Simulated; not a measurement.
# MnSe: the effect of functional

The system is MnSe.

```
Se Mn
1.0
     0.00000    2.89047    2.89047
     2.89047    0.00000    2.89047
     2.89047    2.89047    0.00000
Se Mn
1 1
Cartesian
  4.3357 4.3357 4.3357
  0.0000 0.0000 0.0000
```

The cell isn't the ideal one: volume scaled by 0.98.

Alike in all runs:

* Program: an electronic-structure code
* Task: single point
* Potentials or basis: all-electron LAPW, scalar-relativistic
* Cutoff: 290 eV (chosen from the basis error)
* Basis error allowed: 0.001 eV/atom
* k mesh: 8 × 8 × 8
* Occupations: fermi-dirac, width 0.05 eV
* Spin: collinear spin, ferromagnetic start
* Starting moments: [0.0, 4.0] μB

Question: One run gave: gap on the mesh none; pressure 0.7 GPa; moment 4.84 μB. Which functional did it use?
A. LDA
B. PBEsol
C. r2SCAN

Answer: B.

```tsv
functional	gap on the mesh (eV)	pressure (GPa)	moment (μB)
LDA	none	-2.6	4.72
PBEsol	none	0.7	4.84
r2SCAN	0.41	4.7	5.00
```

Caveats: a cell with one magnetic atom can't hold antiferromagnetic order, which such compounds often take; semilocal functionals often make such compounds metallic where correlation or magnetic order opens a gap, which also shifts bond lengths (some runs).

A k mesh can miss the band edges.

A gap of «none» marks a metal or a gap under the smearing width.

Wall-clock times with 2 atoms in the input: PBEsol single point, 14 s; LDA single point, 16 s; r2SCAN single point, 29 s. They ran on 2 threads of Intel Xeon Platinum 8488C (Sapphire Rapids). The times give a sense of scale, and aren't a controlled comparison. The hosts were shared with other jobs. The program was a development build.
